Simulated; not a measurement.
## How fast does Ga move in In?

The calculation used DFT PBEsol, scalar-relativistic, plane waves, PAW. Run with 420 eV cutoff, 3×3×3 k-mesh, Gaussian smearing of 0.10 eV, no spin polarisation.

Host crystal, relaxed:

```
In
1.0
    -1.86295    1.86295    1.86295
     1.86295   -1.86295    1.86295
     1.86295    1.86295   -1.86295
In
1
Direct
  0.00000 0.00000 0.00000
```

In a supercell of 16 host sites, Ga trades places with a neighbouring In vacancy, moving 2.52 Å. Climbing-image nudged elastic band at fixed cell; the order of the saddle wasn't checked, and the small cell leaves errors of about a tenth of an eV.

| image | path (Å) | E − E(0) (eV) |
| --- | --- | --- |
| 0 | 0.00 | 0.000 |
| 1 | 0.46 | 0.043 |
| 2 | 0.92 | 0.140 |
| 3 | 1.39 | 0.186 |
| 4 | 1.85 | 0.140 |
| 5 | 2.31 | 0.043 |
| 6 | 2.77 | 0.000 |

Task: What are the barriers forward and back, and what attempt frequency does the shape suggest?

Result: Forward 0.19 eV, back 0.19 eV, the ends being level. For a sinusoidal profile E_b sin²(πx/l), with the Ga atom alone moving, ν = (1/l)√(E_b/2m) = 1.4×10¹² s⁻¹, within an order of magnitude of the customary 10¹³ s⁻¹; a true prefactor needs the vibrations at the minimum and at the saddle.

Task: With ν = 10¹³ s⁻¹, how often does the exchange happen at 300, 600 and 1000 K once atom and vacancy are neighbours, taking the host as solid throughout? Does that give the diffusivity?

Result: k = ν exp(−E_b/k_BT):
| T (K) | k (1/s) | wait (s) |
| --- | --- | --- |
| 300 | 7.4×10⁹ | 1.3×10⁻¹⁰ |
| 600 | 2.7×10¹¹ | 3.7×10⁻¹² |
| 1000 | 1.2×10¹² | 8.7×10⁻¹³ |

No. The atom can jump only when a vacancy is beside it, so where vacancies are thermal the activation energy of diffusion adds the vacancy's formation energy less any binding to Ga; where doping, quenching or off-stoichiometry fixes their number, it doesn't. And repeated exchanges only swap the two back and forth: Ga gets on when the vacancy moves round it by other jumps, which the correlation factor counts. An error of 0.1 eV in the barrier changes k by a factor of 48 at 300 K and 3.2 at 1000 K.

Cost: 1 run of about 21 core-minutes, on Arm Neoverse V2 (shared hosts).